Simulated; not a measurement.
## Squeezing Sn2Pt

```xyz
3
Lattice="0.0000 3.2125 3.2125 3.2125 0.0000 3.2125 3.2125 3.2125 0.0000" Properties=species:S:1:pos:R:3 pbc="T T T"
Sn    1.6062    1.6062    1.6062
Sn    4.8187    4.8187    4.8187
Pt    0.0000    0.0000    0.0000
```

The base volume is that of a database entry, so it needn't be at zero pressure; the structure needn't be the stable phase, at rest or compressed.

Its volume is scaled at fixed shape and fractional positions.

Level of theory: DFT with PBE, scalar-relativistic, in the program; a Γ-centred 10×10×10 k mesh, Fermi–Dirac smearing of 0.05 eV, no spin polarisation. LAPW: all electrons, basis error target 1 meV/atom; PAW: frozen-core files, cutoff 420 eV; norm-conserving: pseudopotentials, cutoff 1143 eV.

Energies are extrapolated to zero smearing and count from the unscaled cell; pressure is positive in compression; gaps take the mesh and a band path. No temperature or zero-point motion is included.

Spin–orbit coupling is left out, which matters for the heavy atoms. The structure type is held throughout; the real material can change phase at far lower pressure.

| V/V0 | V (Å³/atom) | P LAPW (GPa) | ΔE LAPW (eV/atom) | P PAW − LAPW (GPa) | ΔE PAW − LAPW (meV/atom) |
| --- | --- | --- | --- | --- | --- |
| 1.00 | 22.10 | 6.49 | 0.000 | 0.02 | 0.0 |
| 0.60 | 13.26 | ? | 3.990 | 0.48 | 7.4 |
| 0.55 | 12.16 | ? | 5.804 | 0.74 | 11.6 |
| 0.45 | 9.95 | 650.0 | 12.125 | 1.99 | 28.8 |

(1) What belongs in the row "0.55", column "P LAPW (GPa)"?

(2) Give the missing entry: row "0.60", column "P LAPW (GPa)".

(3) From the table, what is the rise of the enthalpy H = E + pV up to the last row, and how stiff is the crystal between the last two rows?

(4) At the smallest volume, how far does norm-conserving lie from LAPW in pressure?

(5) How do the Löwdin populations by LAPW change from the unscaled cell to the last row?

## Answers

(1) 311.9.

(2) 220.1.

(3) ΔH = 12.125 eV + (650.0 GPa × 9.95 Å³ − 6.49 GPa × 22.10 Å³) × 0.006242 eV/(GPa·Å³) = 51.58 eV/atom, of which pV makes 76 %. The mean bulk modulus there is −ΔP/Δln V = 1680 GPa.

(4) norm-conserving: +5.42 GPa, on a LAPW pressure of 650.0 GPa.

(5) Sn 4s 1.99 → 1.95, Sn 5s 1.51 → 1.04, Sn 5p 2.53 → 3.07, Pt 5s 1.97 → 1.87, Pt 6s 0.76 → 0.64, Pt 5d 9.05 → 9.26 electrons an atom. These are projections on the shells that the free atoms fill; 0.20 e a cell lies outside them at the start and 0.27 e at the end.

Timing: 9 timed runs behind this (inputs of 3 atoms) needed 4.9 s to 2 min of wall time each (median 22 s), on one thread of Arm Neoverse V1. Launch command: `dft run input.yaml --threads 1 --pin off --max-ram 3072MiB --backend cpu --events-out ev --progress --plain --runs-dir out`. The hosts were shared, and the program was a development build.
